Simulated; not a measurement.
## WC: the effect of functional

WC:

```
CELL_PARAMETERS angstrom
0.00000 2.23569 2.23569
2.23569 0.00000 2.23569
2.23569 2.23569 0.00000
ATOMIC_POSITIONS crystal
W 0.00000 0.00000 0.00000
C 0.50000 0.50000 0.50000
```

Measurements of this composition are mostly on another form, of space group No. 187.

The cell isn't the ideal one: volume scaled by 1.06.

Alike in all runs:

| Property | Result |
| --- | --- |
| Program | unnamed code |
| Task | single point |
| Potentials or basis | all-electron LAPW, scalar-relativistic |
| Cutoff | 322 eV (chosen from the basis error) |
| Basis error allowed | 0.001 eV/atom |
| k mesh | 10 × 10 × 10 |
| Occupations | fermi-dirac, width 0.05 eV |
| Spin | no spin polarisation |

**Question.** One run gave: pressure -27.8 GPa. Which functional did it use?
A. PBEsol
B. LDA
C. r2SCAN

**Answer.** A.

```csv
functional,pressure (GPa)
LDA,-33.1
PBEsol,-27.8
r2SCAN,-23.7
```

Timing: 3 timed runs behind this (inputs of 2 atoms) took 17 to 23 s of wall time each, on one thread of AMD EPYC 7R43 (Zen 3). The hosts were shared, and the program was a development build.
